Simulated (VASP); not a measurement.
Input of a VASP 6.6.1 run:

INCAR

```
SYSTEM = TaN
  PREC = Accurate
  ENCUT = 520
  EDIFF = 1E-7
  ISMEAR = 0
  SIGMA = 0.05
  LREAL = .False.
  LASPH = .True.
  NELM = 80
  ALGO = Fast
  ISIF = 2
  LWAVE = .False.
  LCHARG = .True.
  ISPIN = 2
  MAGMOM = 0.5 0
  LORBIT = 11
  NUPDOWN = 2
  LMAXMIX = 4
  LDAU = .True.
  LDAUTYPE = 2
  LDAUL = 2 -1
  LDAUU = 7 0
  LDAUJ = 0 0
  LDAUPRINT = 1
  GGA = PE
  LELF = .True.
  LVHAR = .True.
  NBANDS = 19
```

KPOINTS

```
Automatic mesh
0
Gamma
  7 7 7
  0 0 0
```

Contents of POSCAR:

```
TaN
1.0
    0.0000000000      2.1790013100      2.1790013100
    2.1790013100      0.0000000000      2.1790013100
    2.1790013100      2.1790013100      0.0000000000
Ta N
1 1
Direct
    0.5000000000      0.5000000000      0.5000000000
    0.0000000000      0.0000000000      0.0000000000
```

Potentials or basis: VASP PAW PBE potentials, release 64 (Ta_pv, N).

Run with:

```sh
$ cat potpaw_PBE.64/Ta_pv/POTCAR potpaw_PBE.64/N/POTCAR > POTCAR
$ mpirun -np 1 vasp_std > vasp.out
```

Q: Predict the pressure.

A: 68.2 GPa.

Eigenvalues of the final occupation matrices:
```tsv
site	spin	trace	eigenvalues
site 1 d	1	1.89	0.20 0.20 0.50 0.50 0.50
site 1 d	2	0.52	0.06 0.06 0.06 0.18 0.18
```

Caveat: the moment is held away from its start; the pressure on the cell as given is tens of GPa; the total moment is fixed, so each spin has its own Fermi level. The state reached can hang on the start; a lower one may exist.

Timing: the PBE+U single point behind this (2 atoms in its input) needed 22 s on one MPI rank of Intel Xeon Platinum 8375C (Ice Lake). The host was shared, so the time is rough.
